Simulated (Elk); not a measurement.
**YN: equation of state with PBE**

The system is YN.

```
Y N
1.0
     0.00000    2.43850    2.43850
     2.43850    0.00000    2.43850
     2.43850    2.43850    0.00000
Y N
1 1
Direct
  0.00000 0.00000 0.00000
  0.50000 0.50000 0.50000
```

```
Program             : Elk 11.2.3 (patched build)
Task                : equation of state
Functional          : PBE
Potentials or basis : APW+lo converged
rgkmax              : 10
k mesh              : 9 × 9 × 9
Occupations         : fermi-dirac, width 0.05 eV
Spin                : no spin polarisation
```

```
Equilibrium volume                      : 14.76 Å³/atom
Bulk modulus                            : 159 GPa
Pressure derivative of the bulk modulus : 4.2
```

Energy against volume, from the lowest point:
```tsv
volume (Å³/atom)	energy (meV/atom)
13.630	49.38
13.920	26.33
14.210	10.90
14.500	2.35
14.790	0.00
15.080	3.27
15.370	11.58
```

All runs of the series together: 2.7 min on 4 threads of Arm Neoverse V1 (shared host).

PBE usually gives volumes a little too large and moduli too small. Zero-point motion and thermal expansion aren't in these numbers.
